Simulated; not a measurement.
## Band table of Hf$_{2}$Au

```xyz
3
Lattice="-1.6121 1.6121 5.8203 1.6121 -1.6121 5.8203 1.6121 1.6121 -5.8203" Properties=species:S:1:pos:R:3 pbc="T T T"
Hf    0.0000    0.0000    7.7049
Hf    0.0000    0.0000    3.9356
Au    0.0000    0.0000    0.0000
```

Atoms are numbered in the order listed.

Structure from Materials Project entry mp-30383 (possibly hypothetical), not relaxed further.

Spin polarisation is left out, and whether a magnetic state lies lower isn't shown here.

No spin–orbit coupling, which matters for the heavy atoms here.

The calculation used DFT, LDA, all-electron LAPW, scalar-relativistic.

Settings: a Γ-centred 16×16×16 k mesh, Fermi–Dirac smearing of 0.05 eV, basis error target 1 meV/atom, no spin polarisation.

Path points, in fractions of the reciprocal vectors: Γ (0.000, 0.000, 0.000), X (0.000, 0.000, 0.500), P (0.250, 0.250, 0.250), N (0.000, 0.500, 0.000), M (0.500, 0.500, -0.500), S (0.269, 0.731, -0.269), S0 (-0.269, 0.269, 0.269). Levels in eV from the Fermi level; bands 41 to 66, counted from the lowest band of the run. The gap is zero.

```
# k(1/Å) point b41 b42 b43 b44 b45 b46 b47 b48 b49 b50 b51 b52 b53 b54 b55 b56 b57 b58 b59 b60 b61 b62 b63 b64 b65 b66
0.000 Γ -11.98 -11.98 -11.97 -11.96 -11.96 -11.95 -11.95 -11.94 -8.59 -6.03 -5.87 -4.65 -4.65 -4.16 -3.82 -1.84 -1.39 0.90 2.16 2.16 2.30 3.06 3.19 3.19 3.89 5.20
0.098 - -11.98 -11.98 -11.97 -11.96 -11.96 -11.95 -11.95 -11.94 -8.54 -6.01 -5.85 -4.69 -4.67 -4.18 -3.74 -1.80 -1.42 0.91 1.80 2.14 2.69 2.72 3.20 3.35 4.10 5.19
0.197 - -11.98 -11.98 -11.96 -11.96 -11.96 -11.95 -11.95 -11.94 -8.38 -5.95 -5.77 -4.78 -4.72 -4.25 -3.52 -1.69 -1.50 0.93 1.43 2.08 2.37 3.10 3.22 3.24 4.64 5.19
0.295 - -11.98 -11.98 -11.96 -11.96 -11.96 -11.95 -11.95 -11.95 -8.13 -5.86 -5.66 -4.89 -4.80 -4.35 -3.20 -1.62 -1.52 0.96 1.15 2.00 2.10 2.97 3.25 3.38 5.26 5.28
0.394 - -11.98 -11.98 -11.97 -11.96 -11.96 -11.96 -11.96 -11.95 -7.78 -5.73 -5.51 -5.00 -4.89 -4.50 -2.82 -1.75 -1.32 0.96 0.98 1.92 1.94 2.64 3.30 3.43 5.47 5.95
0.492 - -11.98 -11.98 -11.96 -11.96 -11.96 -11.96 -11.96 -11.95 -7.37 -5.56 -5.35 -5.12 -5.00 -4.67 -2.40 -1.84 -1.11 0.85 0.97 1.75 1.94 2.35 3.31 3.40 5.77 6.55
0.591 - -11.98 -11.98 -11.97 -11.96 -11.96 -11.96 -11.96 -11.95 -6.91 -5.35 -5.24 -5.19 -5.10 -4.84 -1.99 -1.88 -0.92 0.84 0.90 1.49 2.02 2.21 3.15 3.54 6.08 6.75
0.689 - -11.98 -11.98 -11.97 -11.96 -11.96 -11.96 -11.96 -11.95 -6.47 -5.35 -5.21 -5.12 -5.12 -4.89 -1.84 -1.68 -0.78 0.77 0.94 1.15 2.21 2.24 3.09 3.76 6.19 6.33
0.787 - -11.98 -11.98 -11.97 -11.96 -11.96 -11.96 -11.96 -11.95 -6.14 -5.45 -5.32 -5.18 -4.85 -4.69 -1.71 -1.58 -0.70 0.56 0.82 1.23 2.34 2.54 3.17 4.05 5.59 6.51
0.886 - -11.98 -11.98 -11.97 -11.97 -11.96 -11.96 -11.96 -11.95 -6.02 -5.52 -5.41 -5.22 -4.56 -4.32 -1.69 -1.54 -0.66 0.29 0.57 1.72 2.43 2.97 3.40 4.41 5.14 6.67
0.984 - -11.98 -11.98 -11.97 -11.97 -11.96 -11.96 -11.96 -11.95 -6.06 -5.58 -5.50 -5.25 -4.25 -3.84 -1.92 -1.39 -0.66 -0.03 0.45 2.35 2.45 3.50 3.72 4.83 4.88 6.84
1.083 - -11.98 -11.98 -11.97 -11.97 -11.96 -11.96 -11.96 -11.95 -6.13 -5.60 -5.56 -5.28 -3.95 -3.33 -2.20 -1.36 -0.66 -0.36 0.54 2.37 3.02 4.04 4.11 4.81 5.28 7.10
1.181 - -11.98 -11.97 -11.97 -11.97 -11.96 -11.96 -11.95 -11.95 -6.21 -5.62 -5.61 -5.31 -3.66 -2.85 -2.43 -1.49 -0.67 -0.67 0.80 2.25 3.64 4.30 4.77 4.83 5.72 7.47
1.280 - -11.97 -11.97 -11.97 -11.97 -11.97 -11.96 -11.95 -11.95 -6.26 -5.65 -5.61 -5.33 -3.45 -2.59 -2.43 -1.73 -0.91 -0.68 1.09 2.14 4.12 4.44 4.83 5.48 6.06 7.00
1.378 X -11.97 -11.97 -11.97 -11.97 -11.97 -11.96 -11.95 -11.95 -6.27 -5.66 -5.61 -5.34 -3.37 -2.65 -2.12 -1.97 -1.00 -0.68 1.21 2.10 4.32 4.46 4.82 6.20 6.22 6.24
1.397 - -11.97 -11.97 -11.97 -11.97 -11.97 -11.96 -11.95 -11.95 -6.27 -5.66 -5.61 -5.34 -3.37 -2.65 -2.12 -1.97 -1.02 -0.66 1.21 2.10 4.28 4.46 4.85 6.20 6.22 6.23
1.417 - -11.97 -11.97 -11.97 -11.97 -11.97 -11.96 -11.95 -11.95 -6.27 -5.66 -5.61 -5.34 -3.37 -2.64 -2.11 -1.97 -1.06 -0.61 1.19 2.11 4.20 4.48 4.93 6.20 6.21 6.22
1.436 - -11.97 -11.97 -11.97 -11.97 -11.97 -11.96 -11.95 -11.95 -6.27 -5.66 -5.61 -5.35 -3.37 -2.64 -2.10 -1.97 -1.12 -0.54 1.16 2.12 4.10 4.51 5.03 6.18 6.20 6.22
1.455 - -11.97 -11.97 -11.97 -11.97 -11.97 -11.96 -11.95 -11.95 -6.27 -5.66 -5.62 -5.35 -3.37 -2.64 -2.09 -1.98 -1.19 -0.46 1.13 2.14 3.99 4.55 5.14 6.14 6.20 6.22
1.474 - -11.97 -11.97 -11.97 -11.97 -11.97 -11.96 -11.95 -11.95 -6.27 -5.66 -5.62 -5.36 -3.37 -2.63 -2.07 -1.98 -1.25 -0.38 1.08 2.16 3.88 4.60 5.25 6.08 6.20 6.22
1.494 - -11.97 -11.97 -11.97 -11.97 -11.97 -11.96 -11.95 -11.95 -6.26 -5.66 -5.62 -5.36 -3.37 -2.62 -2.06 -1.98 -1.32 -0.29 1.03 2.19 3.77 4.66 5.36 6.02 6.20 6.22
1.513 - -11.97 -11.97 -11.97 -11.97 -11.97 -11.96 -11.95 -11.95 -6.26 -5.65 -5.62 -5.37 -3.37 -2.61 -2.03 -1.98 -1.39 -0.21 0.97 2.21 3.67 4.72 5.46 5.95 6.20 6.22
1.532 - -11.97 -11.97 -11.97 -11.97 -11.97 -11.96 -11.95 -11.95 -6.26 -5.65 -5.62 -5.37 -3.37 -2.61 -2.01 -1.99 -1.45 -0.12 0.90 2.24 3.57 4.80 5.55 5.87 6.20 6.22
1.551 - -11.97 -11.97 -11.97 -11.97 -11.97 -11.96 -11.95 -11.95 -6.25 -5.65 -5.62 -5.38 -3.37 -2.60 -1.99 -1.98 -1.51 -0.03 0.83 2.28 3.47 4.88 5.63 5.79 6.20 6.22
1.571 - -11.97 -11.97 -11.97 -11.97 -11.97 -11.96 -11.95 -11.95 -6.25 -5.65 -5.63 -5.38 -3.37 -2.59 -1.99 -1.94 -1.57 0.06 0.76 2.31 3.39 4.96 5.70 5.70 6.20 6.22
1.590 - -11.97 -11.97 -11.97 -11.97 -11.97 -11.96 -11.95 -11.95 -6.25 -5.64 -5.63 -5.39 -3.37 -2.59 -1.99 -1.91 -1.63 0.15 0.68 2.34 3.32 5.05 5.61 5.76 6.20 6.22
1.609 - -11.97 -11.97 -11.97 -11.97 -11.97 -11.96 -11.95 -11.95 -6.25 -5.64 -5.63 -5.39 -3.37 -2.58 -2.00 -1.87 -1.68 0.24 0.59 2.36 3.27 5.14 5.52 5.80 6.20 6.22
1.629 - -11.97 -11.97 -11.97 -11.97 -11.97 -11.96 -11.95 -11.95 -6.25 -5.64 -5.63 -5.39 -3.37 -2.58 -2.00 -1.82 -1.73 0.33 0.51 2.38 3.24 5.23 5.42 5.82 6.20 6.22
1.648 P -11.97 -11.97 -11.97 -11.97 -11.97 -11.96 -11.95 -11.95 -6.25 -5.64 -5.64 -5.39 -3.37 -2.58 -2.00 -1.78 -1.78 0.42 0.42 2.39 3.23 5.33 5.33 5.83 6.20 6.22
1.717 - -11.97 -11.97 -11.97 -11.97 -11.97 -11.96 -11.95 -11.95 -6.24 -5.64 -5.63 -5.38 -3.41 -2.57 -2.12 -1.76 -1.68 0.35 0.43 2.45 3.23 5.13 5.24 5.86 6.19 6.30
1.787 - -11.97 -11.97 -11.97 -11.97 -11.97 -11.96 -11.95 -11.95 -6.20 -5.65 -5.60 -5.36 -3.56 -2.54 -2.28 -1.71 -1.56 0.14 0.44 2.65 3.21 4.71 5.02 5.91 6.17 6.42
1.857 - -11.98 -11.98 -11.97 -11.97 -11.96 -11.96 -11.95 -11.95 -6.15 -5.66 -5.55 -5.32 -3.80 -2.49 -2.41 -1.62 -1.49 -0.15 0.47 2.92 3.11 4.22 4.73 5.98 6.14 6.49
1.926 - -11.98 -11.98 -11.97 -11.97 -11.96 -11.96 -11.95 -11.95 -6.08 -5.67 -5.49 -5.28 -4.11 -2.48 -2.43 -1.51 -1.45 -0.48 0.49 2.90 3.19 3.77 4.42 6.10 6.14 6.50
1.996 - -11.97 -11.97 -11.97 -11.97 -11.96 -11.96 -11.95 -11.95 -5.99 -5.70 -5.41 -5.23 -4.44 -2.52 -2.39 -1.45 -1.37 -0.79 0.51 2.60 3.11 3.70 4.10 6.16 6.27 6.47
2.065 - -11.97 -11.97 -11.97 -11.97 -11.96 -11.96 -11.96 -11.95 -5.88 -5.72 -5.31 -5.20 -4.76 -2.54 -2.40 -1.46 -1.24 -1.02 0.53 2.25 2.75 3.76 3.92 6.20 6.32 6.58
2.135 - -11.97 -11.97 -11.97 -11.97 -11.96 -11.96 -11.96 -11.95 -5.76 -5.76 -5.26 -5.21 -4.97 -2.55 -2.52 -1.48 -1.25 -0.96 0.55 1.89 2.41 3.43 4.11 6.22 6.23 6.83
2.205 - -11.97 -11.97 -11.97 -11.96 -11.96 -11.96 -11.96 -11.96 -5.81 -5.63 -5.49 -5.11 -4.99 -2.74 -2.56 -1.51 -1.24 -0.77 0.56 1.56 2.13 3.10 4.23 6.10 6.23 6.50
2.274 - -11.97 -11.97 -11.96 -11.96 -11.96 -11.96 -11.96 -11.95 -5.87 -5.73 -5.48 -5.01 -4.96 -3.01 -2.56 -1.54 -1.18 -0.57 0.59 1.26 1.90 2.79 4.32 5.96 6.06 6.33
2.344 - -11.97 -11.97 -11.96 -11.96 -11.96 -11.96 -11.95 -11.95 -5.98 -5.88 -5.34 -4.92 -4.91 -3.28 -2.56 -1.56 -1.09 -0.37 0.65 1.01 1.71 2.50 4.37 5.77 5.82 6.31
2.413 - -11.97 -11.97 -11.96 -11.96 -11.96 -11.96 -11.95 -11.95 -6.14 -5.94 -5.20 -4.89 -4.82 -3.54 -2.56 -1.59 -1.00 -0.18 0.72 0.84 1.55 2.26 4.40 5.51 5.70 6.30
2.483 - -11.97 -11.97 -11.96 -11.96 -11.96 -11.96 -11.95 -11.95 -6.27 -5.98 -5.07 -4.87 -4.75 -3.76 -2.57 -1.61 -0.95 -0.03 0.72 0.82 1.40 2.07 4.42 5.30 5.60 6.29
2.553 - -11.97 -11.97 -11.96 -11.96 -11.96 -11.96 -11.95 -11.94 -6.34 -6.00 -4.97 -4.85 -4.70 -3.91 -2.57 -1.63 -0.91 0.07 0.66 0.94 1.26 1.94 4.44 5.16 5.53 6.28
2.622 N -11.97 -11.97 -11.96 -11.96 -11.96 -11.96 -11.95 -11.94 -6.37 -6.01 -4.94 -4.85 -4.68 -3.97 -2.57 -1.63 -0.90 0.10 0.65 1.02 1.17 1.90 4.44 5.12 5.51 6.28
2.694 - -11.97 -11.97 -11.96 -11.96 -11.96 -11.96 -11.95 -11.94 -6.37 -6.01 -4.93 -4.88 -4.68 -4.06 -2.54 -1.66 -0.82 0.09 0.65 1.05 1.19 1.88 4.46 5.13 5.47 6.20
2.767 - -11.97 -11.97 -11.97 -11.96 -11.96 -11.96 -11.95 -11.94 -6.40 -5.99 -4.97 -4.90 -4.67 -4.26 -2.50 -1.72 -0.62 0.07 0.66 1.11 1.24 1.85 4.50 5.15 5.38 6.01
2.839 - -11.97 -11.97 -11.97 -11.96 -11.96 -11.96 -11.95 -11.94 -6.46 -5.95 -5.12 -4.86 -4.67 -4.48 -2.50 -1.76 -0.49 0.14 0.70 1.19 1.32 1.81 4.57 5.19 5.22 5.82
2.911 - -11.97 -11.97 -11.97 -11.96 -11.96 -11.96 -11.95 -11.94 -6.59 -5.89 -5.31 -4.80 -4.67 -4.66 -2.56 -1.76 -0.53 0.35 0.74 1.26 1.43 1.78 4.63 4.99 5.23 5.73
2.983 - -11.98 -11.98 -11.97 -11.96 -11.96 -11.96 -11.95 -11.95 -6.80 -5.83 -5.44 -4.84 -4.73 -4.65 -2.66 -1.74 -0.67 0.54 0.86 1.32 1.56 1.75 4.70 4.75 5.27 5.74
3.056 - -11.98 -11.98 -11.97 -11.96 -11.96 -11.96 -11.95 -11.95 -7.06 -5.81 -5.48 -5.01 -4.65 -4.64 -2.78 -1.71 -0.84 0.63 1.06 1.34 1.70 1.77 4.52 4.75 5.28 5.75
3.128 - -11.98 -11.98 -11.97 -11.96 -11.96 -11.96 -11.95 -11.95 -7.36 -5.83 -5.41 -5.17 -4.64 -4.56 -2.92 -1.67 -1.02 0.69 1.23 1.39 1.74 1.92 4.30 4.78 5.26 5.59
3.200 - -11.98 -11.98 -11.97 -11.96 -11.96 -11.96 -11.95 -11.95 -7.65 -5.87 -5.37 -5.26 -4.64 -4.48 -3.07 -1.64 -1.20 0.79 1.20 1.60 1.78 2.11 4.08 4.78 5.22 5.26
3.272 - -11.98 -11.98 -11.97 -11.96 -11.96 -11.96 -11.95 -11.95 -7.92 -5.91 -5.51 -5.14 -4.64 -4.39 -3.23 -1.60 -1.37 0.91 1.14 1.84 1.85 2.32 3.84 4.71 4.86 5.18
3.344 - -11.99 -11.98 -11.97 -11.96 -11.96 -11.96 -11.95 -11.95 -8.15 -5.94 -5.64 -5.00 -4.64 -4.32 -3.40 -1.56 -1.50 0.97 1.20 1.93 2.08 2.53 3.58 4.45 4.57 5.17
3.417 - -11.98 -11.98 -11.96 -11.96 -11.96 -11.95 -11.95 -11.94 -8.34 -5.97 -5.75 -4.87 -4.64 -4.25 -3.56 -1.66 -1.48 0.94 1.39 2.01 2.32 2.74 3.27 4.07 4.38 5.18
3.489 - -11.98 -11.98 -11.97 -11.96 -11.96 -11.95 -11.95 -11.94 -8.48 -6.00 -5.82 -4.76 -4.65 -4.20 -3.69 -1.76 -1.43 0.92 1.64 2.09 2.55 2.94 2.95 3.73 4.16 5.19
3.561 - -11.98 -11.98 -11.97 -11.96 -11.96 -11.95 -11.95 -11.94 -8.57 -6.02 -5.86 -4.68 -4.65 -4.17 -3.79 -1.82 -1.40 0.90 1.91 2.14 2.55 2.87 3.11 3.42 3.98 5.20
3.633 Γ -11.98 -11.98 -11.97 -11.96 -11.96 -11.95 -11.95 -11.94 -8.59 -6.03 -5.87 -4.65 -4.65 -4.16 -3.82 -1.84 -1.39 0.90 2.16 2.16 2.30 3.06 3.19 3.19 3.89 5.20
3.672 - -11.98 -11.98 -11.97 -11.96 -11.96 -11.95 -11.95 -11.94 -8.59 -6.03 -5.88 -4.65 -4.65 -4.16 -3.85 -1.84 -1.37 0.90 2.14 2.14 2.31 3.07 3.23 3.23 3.89 5.21
3.710 - -11.98 -11.98 -11.97 -11.96 -11.96 -11.95 -11.95 -11.94 -8.56 -6.03 -5.88 -4.65 -4.65 -4.16 -3.94 -1.82 -1.32 0.88 2.07 2.07 2.36 3.10 3.32 3.32 3.88 5.22
3.749 - -11.98 -11.98 -11.97 -11.96 -11.96 -11.95 -11.95 -11.94 -8.53 -6.04 -5.89 -4.65 -4.65 -4.16 -4.07 -1.80 -1.25 0.85 1.99 1.99 2.44 3.14 3.46 3.46 3.87 5.23
3.788 - -11.98 -11.98 -11.97 -11.96 -11.96 -11.95 -11.95 -11.94 -8.48 -6.04 -5.90 -4.65 -4.65 -4.24 -4.16 -1.77 -1.16 0.81 1.89 1.89 2.54 3.20 3.63 3.63 3.85 5.25
3.826 - -11.98 -11.98 -11.96 -11.96 -11.96 -11.95 -11.95 -11.94 -8.41 -6.05 -5.92 -4.65 -4.65 -4.43 -4.16 -1.73 -1.07 0.76 1.79 1.79 2.65 3.29 3.82 3.82 3.83 5.28
3.865 - -11.98 -11.98 -11.96 -11.96 -11.96 -11.95 -11.95 -11.94 -8.33 -6.05 -5.94 -4.65 -4.65 -4.64 -4.16 -1.68 -0.98 0.70 1.70 1.70 2.78 3.39 3.81 4.02 4.02 5.30
3.903 - -11.98 -11.98 -11.97 -11.97 -11.96 -11.95 -11.95 -11.95 -8.25 -6.06 -5.96 -4.85 -4.65 -4.65 -4.16 -1.63 -0.90 0.64 1.62 1.62 2.90 3.52 3.79 4.23 4.23 5.33
3.942 - -11.98 -11.98 -11.97 -11.97 -11.96 -11.95 -11.95 -11.95 -8.15 -6.06 -5.98 -5.05 -4.65 -4.65 -4.16 -1.58 -0.83 0.57 1.54 1.54 3.00 3.66 3.76 4.44 4.44 5.36
3.980 - -11.98 -11.98 -11.97 -11.97 -11.96 -11.95 -11.95 -11.95 -8.05 -6.07 -6.00 -5.25 -4.65 -4.65 -4.16 -1.53 -0.77 0.51 1.47 1.47 3.10 3.75 3.81 4.65 4.65 5.38
4.019 - -11.98 -11.98 -11.97 -11.97 -11.96 -11.95 -11.95 -11.95 -7.95 -6.07 -6.03 -5.43 -4.65 -4.65 -4.16 -1.48 -0.72 0.45 1.42 1.42 3.18 3.73 3.97 4.85 4.85 5.40
4.057 - -11.98 -11.98 -11.97 -11.97 -11.96 -11.95 -11.95 -11.95 -7.85 -6.08 -6.05 -5.58 -4.65 -4.65 -4.15 -1.43 -0.68 0.40 1.38 1.38 3.24 3.71 4.10 5.04 5.04 5.42
4.096 - -11.98 -11.98 -11.97 -11.97 -11.96 -11.95 -11.95 -11.95 -7.77 -6.08 -6.08 -5.70 -4.65 -4.65 -4.15 -1.40 -0.65 0.35 1.34 1.34 3.29 3.70 4.21 5.19 5.19 5.43
4.135 - -11.98 -11.98 -11.97 -11.97 -11.96 -11.95 -11.95 -11.95 -7.71 -6.11 -6.08 -5.76 -4.64 -4.64 -4.15 -1.38 -0.63 0.33 1.33 1.33 3.32 3.70 4.28 5.29 5.29 5.44
4.173 M -11.98 -11.98 -11.97 -11.97 -11.96 -11.95 -11.95 -11.95 -7.69 -6.12 -6.08 -5.78 -4.64 -4.64 -4.15 -1.37 -0.62 0.32 1.32 1.32 3.33 3.70 4.31 5.33 5.33 5.44
4.237 - -11.98 -11.98 -11.97 -11.97 -11.96 -11.95 -11.95 -11.95 -7.68 -6.11 -6.08 -5.77 -4.65 -4.64 -4.16 -1.36 -0.62 0.34 1.32 1.34 3.26 3.67 4.20 5.33 5.35 5.52
4.302 - -11.98 -11.98 -11.97 -11.97 -11.96 -11.95 -11.95 -11.95 -7.63 -6.09 -6.05 -5.74 -4.65 -4.61 -4.20 -1.34 -0.60 0.39 1.30 1.39 3.07 3.61 4.05 5.11 5.33 5.94
4.366 - -11.98 -11.98 -11.97 -11.97 -11.96 -11.95 -11.95 -11.95 -7.55 -6.05 -6.00 -5.70 -4.65 -4.56 -4.24 -1.31 -0.57 0.48 1.27 1.47 2.77 3.50 3.96 4.79 5.32 6.45
4.430 - -11.98 -11.98 -11.97 -11.97 -11.96 -11.95 -11.95 -11.95 -7.44 -6.02 -5.94 -5.63 -4.66 -4.47 -4.31 -1.27 -0.53 0.58 1.23 1.57 2.45 3.37 3.93 4.46 5.30 6.38
4.494 - -11.98 -11.98 -11.97 -11.97 -11.96 -11.96 -11.95 -11.95 -7.31 -6.00 -5.86 -5.55 -4.66 -4.38 -4.34 -1.23 -0.48 0.67 1.17 1.68 2.14 3.22 3.94 4.14 5.28 5.86
4.559 - -11.98 -11.98 -11.97 -11.97 -11.96 -11.96 -11.95 -11.94 -7.17 -5.99 -5.75 -5.45 -4.67 -4.46 -4.16 -1.20 -0.41 0.71 1.08 1.79 1.90 3.05 3.86 3.97 5.25 5.40
4.623 - -11.98 -11.98 -11.97 -11.97 -11.96 -11.96 -11.95 -11.94 -7.02 -5.99 -5.62 -5.35 -4.67 -4.54 -3.92 -1.18 -0.35 0.66 0.94 1.76 1.87 2.89 3.66 4.03 5.05 5.20
4.687 - -11.98 -11.98 -11.97 -11.96 -11.96 -11.96 -11.95 -11.94 -6.88 -6.01 -5.46 -5.22 -4.68 -4.62 -3.65 -1.17 -0.29 0.51 0.76 1.72 1.90 2.72 3.55 4.14 4.84 5.15
4.751 - -11.98 -11.98 -11.97 -11.96 -11.96 -11.95 -11.95 -11.94 -6.76 -6.03 -5.30 -5.07 -4.70 -4.68 -3.35 -1.17 -0.27 0.32 0.55 1.70 1.86 2.55 3.56 4.30 4.79 5.10
4.816 - -11.98 -11.98 -11.97 -11.97 -11.96 -11.95 -11.95 -11.94 -6.65 -6.05 -5.16 -4.87 -4.77 -4.69 -3.04 -1.22 -0.35 0.12 0.40 1.68 1.76 2.40 3.66 4.51 4.88 5.05
4.880 - -11.98 -11.97 -11.97 -11.97 -11.96 -11.95 -11.95 -11.94 -6.56 -6.07 -5.05 -4.83 -4.69 -4.62 -2.72 -1.34 -0.51 -0.05 0.36 1.61 1.64 2.25 3.82 4.76 5.00 5.09
4.944 - -11.97 -11.97 -11.97 -11.96 -11.96 -11.95 -11.95 -11.94 -6.49 -6.08 -4.97 -4.87 -4.69 -4.36 -2.43 -1.58 -0.63 -0.19 0.39 1.51 1.51 2.11 4.02 4.96 5.03 5.37
5.008 - -11.97 -11.97 -11.97 -11.96 -11.96 -11.95 -11.95 -11.94 -6.43 -6.08 -4.91 -4.90 -4.69 -4.12 -2.18 -1.91 -0.67 -0.28 0.47 1.39 1.40 1.99 4.24 4.92 5.30 5.67
5.073 S -11.97 -11.97 -11.96 -11.96 -11.96 -11.95 -11.95 -11.94 -6.39 -6.07 -4.93 -4.87 -4.69 -3.95 -2.24 -1.99 -0.62 -0.32 0.56 1.26 1.32 1.88 4.46 4.90 5.54 5.95
5.113 - -11.97 -11.97 -11.96 -11.96 -11.96 -11.95 -11.95 -11.94 -6.38 -6.06 -4.93 -4.87 -4.69 -3.94 -2.30 -1.94 -0.64 -0.28 0.57 1.23 1.30 1.87 4.49 4.91 5.56 6.00
5.153 - -11.97 -11.97 -11.96 -11.96 -11.96 -11.95 -11.95 -11.94 -6.38 -6.05 -4.93 -4.86 -4.69 -3.93 -2.38 -1.87 -0.70 -0.20 0.58 1.20 1.27 1.86 4.50 4.94 5.57 6.06
5.193 - -11.97 -11.97 -11.96 -11.96 -11.96 -11.95 -11.95 -11.94 -6.37 -6.04 -4.93 -4.86 -4.68 -3.94 -2.45 -1.80 -0.76 -0.10 0.59 1.16 1.24 1.87 4.49 4.99 5.56 6.13
5.233 - -11.97 -11.97 -11.96 -11.96 -11.96 -11.96 -11.95 -11.94 -6.37 -6.03 -4.93 -4.85 -4.68 -3.95 -2.50 -1.73 -0.82 -0.02 0.60 1.11 1.21 1.88 4.47 5.04 5.54 6.19
5.273 - -11.97 -11.97 -11.96 -11.96 -11.96 -11.96 -11.95 -11.94 -6.37 -6.02 -4.94 -4.85 -4.68 -3.96 -2.54 -1.68 -0.86 0.05 0.62 1.07 1.19 1.89 4.46 5.08 5.52 6.24
5.313 - -11.97 -11.97 -11.96 -11.96 -11.96 -11.96 -11.95 -11.94 -6.37 -6.02 -4.94 -4.85 -4.68 -3.96 -2.56 -1.64 -0.89 0.09 0.64 1.03 1.18 1.89 4.45 5.11 5.51 6.27
5.353 - -11.97 -11.97 -11.96 -11.96 -11.96 -11.96 -11.95 -11.94 -6.37 -6.01 -4.94 -4.85 -4.68 -3.97 -2.57 -1.63 -0.90 0.10 0.65 1.02 1.17 1.90 4.44 5.12 5.51 6.28
5.393 - -11.97 -11.97 -11.96 -11.96 -11.96 -11.96 -11.95 -11.94 -6.37 -6.02 -4.94 -4.85 -4.68 -3.96 -2.56 -1.64 -0.89 0.09 0.64 1.03 1.18 1.89 4.45 5.11 5.51 6.27
5.433 - -11.97 -11.97 -11.96 -11.96 -11.96 -11.96 -11.95 -11.94 -6.37 -6.02 -4.94 -4.85 -4.68 -3.96 -2.54 -1.68 -0.86 0.05 0.62 1.07 1.19 1.89 4.46 5.08 5.52 6.24
5.473 - -11.97 -11.97 -11.96 -11.96 -11.96 -11.96 -11.95 -11.94 -6.37 -6.03 -4.93 -4.85 -4.68 -3.95 -2.50 -1.73 -0.82 -0.02 0.60 1.11 1.21 1.88 4.47 5.04 5.54 6.19
5.513 - -11.97 -11.97 -11.96 -11.96 -11.96 -11.95 -11.95 -11.94 -6.37 -6.04 -4.93 -4.86 -4.68 -3.94 -2.45 -1.80 -0.76 -0.10 0.59 1.16 1.24 1.87 4.49 4.99 5.56 6.13
5.553 - -11.97 -11.97 -11.96 -11.96 -11.96 -11.95 -11.95 -11.94 -6.38 -6.05 -4.93 -4.86 -4.69 -3.93 -2.38 -1.87 -0.70 -0.20 0.58 1.20 1.27 1.86 4.50 4.94 5.57 6.06
5.593 - -11.97 -11.97 -11.96 -11.96 -11.96 -11.95 -11.95 -11.94 -6.38 -6.06 -4.93 -4.87 -4.69 -3.94 -2.30 -1.94 -0.64 -0.28 0.57 1.23 1.30 1.87 4.49 4.91 5.56 6.00
5.633 S0 -11.97 -11.97 -11.96 -11.96 -11.96 -11.95 -11.95 -11.94 -6.39 -6.07 -4.93 -4.87 -4.69 -3.95 -2.24 -1.99 -0.62 -0.32 0.56 1.26 1.32 1.88 4.46 4.90 5.54 5.95
5.708 - -11.97 -11.97 -11.96 -11.96 -11.96 -11.96 -11.95 -11.94 -6.35 -6.03 -4.93 -4.87 -4.68 -3.91 -2.50 -1.86 -0.48 -0.32 0.69 1.12 1.25 1.77 4.72 4.88 5.75 6.15
5.783 - -11.97 -11.97 -11.97 -11.96 -11.96 -11.96 -11.95 -11.95 -6.35 -5.98 -4.95 -4.92 -4.67 -4.06 -2.58 -1.82 -0.34 -0.27 0.83 1.01 1.23 1.69 4.88 4.94 5.85 6.16
5.858 - -11.97 -11.97 -11.97 -11.96 -11.96 -11.96 -11.95 -11.95 -6.38 -5.91 -5.12 -4.89 -4.66 -4.29 -2.55 -1.83 -0.42 0.01 0.94 0.98 1.24 1.64 4.89 5.13 5.85 6.00
5.933 - -11.97 -11.97 -11.97 -11.96 -11.96 -11.96 -11.95 -11.95 -6.48 -5.82 -5.34 -4.84 -4.65 -4.50 -2.47 -1.91 -0.54 0.33 0.88 1.13 1.30 1.61 4.91 5.26 5.74 5.76
6.008 - -11.97 -11.97 -11.97 -11.96 -11.96 -11.96 -11.95 -11.95 -6.67 -5.72 -5.55 -4.77 -4.69 -4.65 -2.37 -2.03 -0.68 0.66 0.80 1.23 1.41 1.61 4.94 5.32 5.51 5.52
6.082 - -11.98 -11.98 -11.97 -11.96 -11.96 -11.96 -11.95 -11.95 -6.94 -5.69 -5.60 -4.87 -4.69 -4.64 -2.26 -2.20 -0.84 0.74 0.97 1.28 1.55 1.64 4.98 5.21 5.30 5.31
6.157 - -11.98 -11.98 -11.97 -11.96 -11.96 -11.96 -11.95 -11.95 -7.25 -5.78 -5.46 -5.06 -4.64 -4.60 -2.43 -2.12 -1.00 0.72 1.25 1.28 1.69 1.72 4.86 5.02 5.10 5.23
6.232 - -11.98 -11.98 -11.97 -11.97 -11.96 -11.96 -11.95 -11.95 -7.57 -5.84 -5.32 -5.25 -4.64 -4.51 -2.68 -1.97 -1.17 0.77 1.20 1.55 1.77 1.92 4.48 4.89 5.05 5.09
6.307 - -11.98 -11.98 -11.97 -11.96 -11.96 -11.96 -11.95 -11.95 -7.86 -5.89 -5.43 -5.18 -4.64 -4.42 -2.95 -1.82 -1.34 0.89 1.11 1.81 1.85 2.15 4.09 4.65 4.90 5.09
6.382 - -11.99 -11.98 -11.97 -11.96 -11.96 -11.96 -11.95 -11.95 -8.12 -5.93 -5.59 -5.03 -4.64 -4.34 -3.21 -1.67 -1.51 1.03 1.08 1.94 2.07 2.39 3.70 4.37 4.67 5.13
6.457 - -11.99 -11.98 -11.96 -11.96 -11.96 -11.95 -11.95 -11.94 -8.32 -5.96 -5.72 -4.90 -4.64 -4.27 -3.45 -1.64 -1.55 0.97 1.31 2.03 2.32 2.64 3.32 4.06 4.44 5.16
6.532 - -11.98 -11.98 -11.97 -11.96 -11.96 -11.95 -11.95 -11.94 -8.47 -5.99 -5.81 -4.77 -4.64 -4.21 -3.64 -1.75 -1.46 0.93 1.59 2.10 2.57 2.88 2.95 3.75 4.20 5.18
6.607 - -11.98 -11.98 -11.97 -11.96 -11.96 -11.95 -11.95 -11.94 -8.56 -6.02 -5.86 -4.68 -4.65 -4.17 -3.77 -1.82 -1.41 0.91 1.89 2.14 2.58 2.84 3.09 3.44 3.99 5.20
6.682 Γ -11.98 -11.98 -11.97 -11.96 -11.96 -11.95 -11.95 -11.94 -8.59 -6.03 -5.87 -4.65 -4.65 -4.16 -3.82 -1.84 -1.39 0.90 2.16 2.16 2.30 3.06 3.19 3.19 3.89 5.20
```

Timing: the run behind this (3 atoms in its input) needed 4.2 min on one thread of Intel Xeon 6975P-C (Granite Rapids). Command: `dft run input.yaml --threads 1 --pin off --max-ram 4096MiB --backend cpu --events-out ev --progress --plain --runs-dir out`. The host was shared, so the time is rough. The program was a development build.
